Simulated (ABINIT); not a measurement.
# Au (Fm-3m) in ABINIT: equation of state

Aim: energy against volume of Au in PBE, for its equilibrium volume and stiffness.

All numbers are computed with ABINIT 10.8.3 (patched build); they aren't measurements. Logs are shortened: lines on timing, memory, paths and dates and some standing lists are left out, and cuts for length are marked. The log counts tension as positive stress, the text compression.

## Step 1: The crystal as given

The structure is cubic, space group Fm-3m (No. 225). The conventional cell has a = 4.070 Å, b = 4.070 Å, c = 4.070 Å, α = 90.00°, β = 90.00°, γ = 90.00°. Au (site symmetry m-3m) is surrounded by 12 Au at 2.88 Å.

## Step 2: Equation of state, PBE

Contents of run.abi:

```
# Datasets: one volume each
ndtset 7
getwfk -1
scalecart1 3*0.9795861087
scalecart2 3*0.9864848297
scalecart3 3*0.9932883884
scalecart4 3*1.0000000000
scalecart5 3*1.0066227096
scalecart6 3*1.0131594038
scalecart7 3*1.0196128224

# Pseudopotentials
pp_dirpath "./"
pseudos "Au.GGA_PBE-JTH.xml"

# Structure
acell 3*1.0 Angstrom
rprim
     0.0000000000     2.0350000000     2.0350000000
     2.0350000000     0.0000000000     2.0350000000
     2.0350000000     2.0350000000     0.0000000000
ntypat 1
znucl 79
natom 1
typat 1
xred
     0.0000000000     0.0000000000     0.0000000000

# Plane-wave basis
ecut 20.0
pawecutdg 40.0
pawxcdev 0

# k points
kptopt 1
ngkpt 11 11 11
nshiftk 1
shiftk 0.0 0.0 0.0

# Exchange and correlation
ixc 11

# Bands and occupations
nband 10
occopt 3
tsmear 0.05 eV

# SCF cycle
nstep 100
tolvrs 1.0e-9

# Output
iomode 3
prtwf 1
prtden 0
prteig 0
prtebands 0
enunit 1
```

Potentials or basis: JTH PAW PBE v2.0.

Launch:

```console
> abinit run.abi > log 2>&1
```

run.abo:

```text
.Version 10.8.3 of ABINIT
 DATASET    1 : space group Fm -3 m (#225); Bravais cF (face-center cubic)
================================================================================
 Values of the parameters that define the memory need for DATASET  1.
     intxc =       0    ionmov =       0      iscf =      17    lmnmax =      18
     lnmax =       6     mgfft =      24  mpssoang =       3    mqgrid =    3001
     natom =       1  nloc_mem =       2    nspden =       1   nspinor =       1
    nsppol =       1      nsym =      48    n1xccc =       1    ntypat =       1
    occopt =       3   xclevel =       2
       mpw =         470          nfft =       13824          nkpt =          56
 PAW method is used; the additional fine FFT grid is defined by:
   mgfftf=        32    nfftf =     32768
================================================================================
================================================================================
[... 71 lines left out ...]
 DATASET    7 : space group Fm -3 m (#225); Bravais cF (face-center cubic)
================================================================================
 Values of the parameters that define the memory need for DATASET  7.
     intxc =       0    ionmov =       0      iscf =      17    lmnmax =      18
     lnmax =       6     mgfft =      24  mpssoang =       3    mqgrid =    3001
     natom =       1  nloc_mem =       2    nspden =       1   nspinor =       1
    nsppol =       1      nsym =      48    n1xccc =       1    ntypat =       1
    occopt =       3   xclevel =       2
       mpw =         532          nfft =       13824          nkpt =          56
 PAW method is used; the additional fine FFT grid is defined by:
   mgfftf=        32    nfftf =     32768
================================================================================
================================================================================

--------------------------------------------------------------------------------
------------- Echo of variables that govern the present computation ------------
--------------------------------------------------------------------------------
 -outvars: echo values of preprocessed input variables --------
            acell      1.8897261259E+00  1.8897261259E+00  1.8897261259E+00 Bohr
              amu      1.96966540E+02
             ecut      2.00000000E+01 Hartree
           enunit           1
           getwfk          -1
                       outvar_i_n : Printing only first  50 k-points.
              ixc          11
           jdtset        1    2    3    4    5    6    7
                       outvar_i_n : Printing only first  50 k-points.
         kptrlatt       11    0    0      0   11    0      0    0   11
          kptrlen1     5.86021543E+01
          kptrlen2     5.90148591E+01
          kptrlen3     5.94218710E+01
          kptrlen4     5.98233823E+01
          kptrlen5     6.02195752E+01
          kptrlen6     6.06106224E+01
          kptrlen7     6.09966877E+01
            natom           1
            nband          10
           ndtset           7
            ngfft          24      24      24
          ngfftdg          32      32      32
             nkpt          56
            nstep         100
             nsym          48
           ntypat           1
                       prtocc : prtvol=0, do not print more k-points.
           occopt           3
        pawecutdg      4.00000000E+01 Hartree
         pawxcdev           0
           prtden           0
        prtebands           0
           prteig           0
            rprim1     0.0000000000E+00  1.9934577312E+00  1.9934577312E+00
                       1.9934577312E+00  0.0000000000E+00  1.9934577312E+00
                       1.9934577312E+00  1.9934577312E+00  0.0000000000E+00
            rprim2     0.0000000000E+00  2.0074966284E+00  2.0074966284E+00
                       2.0074966284E+00  0.0000000000E+00  2.0074966284E+00
                       2.0074966284E+00  2.0074966284E+00  0.0000000000E+00
            rprim3     0.0000000000E+00  2.0213418704E+00  2.0213418704E+00
                       2.0213418704E+00  0.0000000000E+00  2.0213418704E+00
                       2.0213418704E+00  2.0213418704E+00  0.0000000000E+00
            rprim4     0.0000000000E+00  2.0350000000E+00  2.0350000000E+00
                       2.0350000000E+00  0.0000000000E+00  2.0350000000E+00
                       2.0350000000E+00  2.0350000000E+00  0.0000000000E+00
            rprim5     0.0000000000E+00  2.0484772140E+00  2.0484772140E+00
                       2.0484772140E+00  0.0000000000E+00  2.0484772140E+00
                       2.0484772140E+00  2.0484772140E+00  0.0000000000E+00
            rprim6     0.0000000000E+00  2.0617793867E+00  2.0617793867E+00
                       2.0617793867E+00  0.0000000000E+00  2.0617793867E+00
                       2.0617793867E+00  2.0617793867E+00  0.0000000000E+00
            rprim7     0.0000000000E+00  2.0749120936E+00  2.0749120936E+00
                       2.0749120936E+00  0.0000000000E+00  2.0749120936E+00
                       2.0749120936E+00  2.0749120936E+00  0.0000000000E+00
          spgroup         225
           tolvrs      1.00000000E-09
           tsmear      1.83746611E-03 Hartree
            typat      1
           useylm           1
                       outvars : Printing only first  50 k-points.
            znucl       79.00000

================================================================================

 chkinp: Checking input parameters for consistency, jdtset=   1.

 chkinp: Checking input parameters for consistency, jdtset=   2.
[... 35 lines left out ...]
 getcut: wavevector=  0.0000  0.0000  0.0000  ngfft=  24  24  24
         ecut(hartree)=     20.000   => boxcut(ratio)=   2.23774

 getcut : COMMENT -
  Note that boxcut > 2.2 ; recall that boxcut=Gcut(box)/Gcut(sphere) = 2
  is sufficient for exact treatment of convolution.
  Such a large boxcut is a waste : you could raise ecut
  e.g. ecut=   25.037470 Hartrees makes boxcut=2

 Fine grid specifications (used for densities):

 getcut: wavevector=  0.0000  0.0000  0.0000  ngfft=  32  32  32
         ecut(hartree)=     40.000   => boxcut(ratio)=   2.10976

--- Pseudopotential description ------------------------------------------------
- pspini: atom type   1  psp file is ./Au.GGA_PBE-JTH.xml
 Pseudopotential format is: paw10
 basis_size (lnmax)=  6 (lmn_size= 18), orbitals=   0   0   1   1   2   2
 Spheres core radius: rc_sph= 2.50869560
 Shapefunction is SIN type: shapef(r)=[sin(pi*r/rshp)/(pi*r/rshp)]**2
 Radius for shape functions =  2.26305713
 Compensation charge density is not taken into account in XC energy/potential

   3.87212569E+02                                ecore*ucvol(ha*bohr**3)
--------------------------------------------------------------------------------

================================================================================

--- !BeginCycle
iteration_state: {dtset: 1, }
solver: {iscf: 17, nstep: 100, nline: 4, wfoptalg: 10, }
tolerances: {tolvrs: 1.00E-09, }
...
[... 161 lines left out ...]
 getcut: wavevector=  0.0000  0.0000  0.0000  ngfft=  24  24  24
         ecut(hartree)=     20.000   => boxcut(ratio)=   2.22209

 getcut : COMMENT -
  Note that boxcut > 2.2 ; recall that boxcut=Gcut(box)/Gcut(sphere) = 2
  is sufficient for exact treatment of convolution.
  Such a large boxcut is a waste : you could raise ecut
  e.g. ecut=   24.688509 Hartrees makes boxcut=2

 Fine grid specifications (used for densities):

 getcut: wavevector=  0.0000  0.0000  0.0000  ngfft=  32  32  32
         ecut(hartree)=     40.000   => boxcut(ratio)=   2.09501
--------------------------------------------------------------------------------
[... 167 lines left out ...]
 getcut: wavevector=  0.0000  0.0000  0.0000  ngfft=  24  24  24
         ecut(hartree)=     20.000   => boxcut(ratio)=   2.20687

 getcut : COMMENT -
  Note that boxcut > 2.2 ; recall that boxcut=Gcut(box)/Gcut(sphere) = 2
  is sufficient for exact treatment of convolution.
  Such a large boxcut is a waste : you could raise ecut
  e.g. ecut=   24.351458 Hartrees makes boxcut=2

 Fine grid specifications (used for densities):

 getcut: wavevector=  0.0000  0.0000  0.0000  ngfft=  32  32  32
         ecut(hartree)=     40.000   => boxcut(ratio)=   2.08066
--------------------------------------------------------------------------------
[... 844 lines left out ...]
-Cartesian components of stress tensor (GPa)         [Pressure=  7.8691E-01 GPa]
- sigma(1 1)= -7.86914457E-01  sigma(3 2)=  0.00000000E+00
- sigma(2 2)= -7.86914457E-01  sigma(3 1)=  0.00000000E+00
- sigma(3 3)= -7.86914457E-01  sigma(2 1)=  0.00000000E+00

== END DATASET(S) ==============================================================
================================================================================

 -outvars: echo values of variables after computation  --------
            acell      1.8897261259E+00  1.8897261259E+00  1.8897261259E+00 Bohr
           etotal1    -3.4150783656E+01
           etotal2    -3.4152577006E+01
           etotal3    -3.4153962003E+01
           etotal4    -3.4154987166E+01
           etotal5    -3.4155695015E+01
           etotal6    -3.4156125456E+01
           etotal7    -3.4156310038E+01
            fcart1    -0.0000000000E+00 -0.0000000000E+00 -0.0000000000E+00
            fcart2    -0.0000000000E+00 -0.0000000000E+00 -0.0000000000E+00
            fcart3    -0.0000000000E+00 -0.0000000000E+00 -0.0000000000E+00
            fcart4    -0.0000000000E+00 -0.0000000000E+00 -0.0000000000E+00
            fcart5    -0.0000000000E+00 -0.0000000000E+00 -0.0000000000E+00
            fcart6    -0.0000000000E+00 -0.0000000000E+00 -0.0000000000E+00
            fcart7    -0.0000000000E+00 -0.0000000000E+00 -0.0000000000E+00
            rprim1     0.0000000000E+00  1.9934577312E+00  1.9934577312E+00
                       1.9934577312E+00  0.0000000000E+00  1.9934577312E+00
                       1.9934577312E+00  1.9934577312E+00  0.0000000000E+00
[... 17 lines left out ...]
                       2.0749120936E+00  2.0749120936E+00  0.0000000000E+00
           strten1    -8.7696824917E-04 -8.7696824917E-04 -8.7696824917E-04
                       0.0000000000E+00  0.0000000000E+00  0.0000000000E+00
           strten2    -6.8705852012E-04 -6.8705852012E-04 -6.8705852012E-04
                       0.0000000000E+00  0.0000000000E+00  0.0000000000E+00
           strten3    -5.1918102102E-04 -5.1918102102E-04 -5.1918102102E-04
                       0.0000000000E+00  0.0000000000E+00  0.0000000000E+00
           strten4    -3.7136043814E-04 -3.7136043814E-04 -3.7136043814E-04
                       0.0000000000E+00  0.0000000000E+00  0.0000000000E+00
           strten5    -2.4142122690E-04 -2.4142122690E-04 -2.4142122690E-04
                       0.0000000000E+00  0.0000000000E+00  0.0000000000E+00
           strten6    -1.2737657284E-04 -1.2737657284E-04 -1.2737657284E-04
                       0.0000000000E+00  0.0000000000E+00  0.0000000000E+00
           strten7    -2.6746678741E-05 -2.6746678741E-05 -2.6746678741E-05
                       0.0000000000E+00  0.0000000000E+00  0.0000000000E+00
 Calculation completed.
```

It took 81 s on 1 thread of Arm Neoverse V1, shared host; peak memory 0.13 GiB.

Results:

| Quantity | Value |
| --- | --- |
| Equilibrium volume | 17.98 Å³/atom (rough: see the caveat) |
| Bulk modulus | 142 GPa (rough) |

Energy against volume, from the lowest point:
```csv
volume (Å³/atom),energy (meV/atom)
15.843,150.38
16.181,101.58
16.518,63.89
16.855,36.00
17.192,16.74
17.529,5.02
17.866,0.00
```

Caveat: pressures at fixed basis lie under the slope of the energies; the minimum lies near or beyond the end of the volumes run. Spin-orbit coupling is left out, which matters for the levels of Au.
